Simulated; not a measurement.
# Which start gave this state of CoCl2?

System: CoCl2, a measured crystal structure (space group R-3m, primitive cell doubled); the cell holds 6 atoms. Sizeable forces remain on the atoms, so the positions aren't those of the computed minimum. Source: COD entry 9009126; it may be a high-temperature, high-pressure or metastable form.

```yaml
crystal:
  lattice:
    - [-1.77200, 1.02306, -11.62000]
    - [1.77200, -1.02306, -5.81000]
    - [-1.77200, -3.06919, 0.00000]
  atoms:
    - { symbol: Co, position: [0.00000, 0.00000, 0.00000] }
    - { symbol: Co, position: [0.50000, 0.00000, 0.50000] }
    - { symbol: Cl, position: [0.75000, 0.75000, 0.00000] }
    - { symbol: Cl, position: [0.25000, 0.75000, 0.50000] }
    - { symbol: Cl, position: [0.75000, 0.25000, 0.50000] }
    - { symbol: Cl, position: [0.25000, 0.25000, 0.00000] }
```

Numbers behind element symbols give the atom's place in this list.

Theory: DFT, PBE+U, PAW, plane waves, scalar-relativistic.

```json
{
 "Hubbard term (Dudarev form)": "U − J = 4.8 eV on Co d, on Löwdin-orthonormalised all-electron atomic orbitals",
 "Plane-wave cutoff": "420 eV",
 "k-point mesh": "4×7×6 (Γ-centred)",
 "Occupations": "Fermi–Dirac smearing, 0.05 eV",
 "Valence electrons": "62"
}
```

The total moment includes the space between the atomic spheres.

A static U favours moments and orbital order; the result depends on U and need not be the measured state.

Plain SCF: the run stops at the first self-consistent solution.

One run gave this history:

| iteration | Harris–Foulkes energy + 14601 (eV) | largest residual (eV) | M (μB) | absolute moment (μB) |
| --- | --- | --- | --- | --- |
| 1 | 0.4817 | 2.57e+02 | 0.00 | 0.00 |
| 2 | 33.8501 | 9.62e+00 | 0.00 | 0.00 |
| 3 | 36.3382 | 8.42e+00 | 0.00 | 0.00 |
| 4 | 37.7735 | 3.09e+00 | 0.00 | 0.00 |
| 5 | 39.9866 | 2.35e+01 | 6.00 | 6.00 |
| 6 | 36.3538 | 2.88e+00 | 6.00 | 6.05 |
| 9 | 29.5494 | 6.97e-02 | 6.00 | 6.03 |
| 11 | 29.4218 | 4.11e-03 | 6.00 | 6.03 |
| 14 | 29.3199 | 1.36e-03 | 6.00 | 6.03 |
| 17 | 29.2827 | 7.00e-04 | 6.00 | 6.04 |
| 19 | 29.2783 | 6.26e-04 | 6.00 | 6.04 |
| 22 | 29.2629 | 4.27e-05 | 6.00 | 6.04 |
| 25 | 29.2577 | 8.03e-05 | 6.00 | 6.04 |
| 27 | 29.2590 | 1.56e-04 | 6.00 | 6.04 |
| 30 | 29.2562 | 1.33e-05 | 6.00 | 6.04 |
| 32 | 29.2561 | 3.87e-07 | 6.00 | 6.04 |
| 35 | 29.2561 | 3.64e-09 | 6.00 | 6.04 |

It ended ferromagnetic, site moments Co1 2.69, Co2 2.69 μB, total 6.00 μB per cell, a gap of 2.96 eV on the k-mesh.

Question: These set-ups ended in different states. Which one gave the run above?
A. opposed moments +-, plain SCF [Co1 3.00, Co2 -3.00 μB]
B. a moment on one site alone, plain SCF [Co2 3.00 μB]
C. parallel moments scaled by 0.2, plain SCF [Co1 0.60, Co2 0.60 μB]
D. spin on, no moments given (the program may seed its own), plain SCF

Answer: D. The others ended as follows, with energies against this run: “opposed moments +-, plain SCF” antiferromagnetic, -2.3 meV/atom; “a moment on one site alone, plain SCF” antiferromagnetic, -0.9 meV/atom; “parallel moments scaled by 0.2, plain SCF” ferromagnetic, +408 meV/atom.

Timing: 4 timed runs behind this (inputs of 6 atoms) needed 37 s to 5.8 min of wall time each, on 2 threads of Arm Neoverse V1. Launch command: `dft run input.yaml --threads 2 --pin off --max-ram 5120MiB --backend cpu --events-out ev --progress --plain --runs-dir out`. The hosts were shared, and the program was a development build.
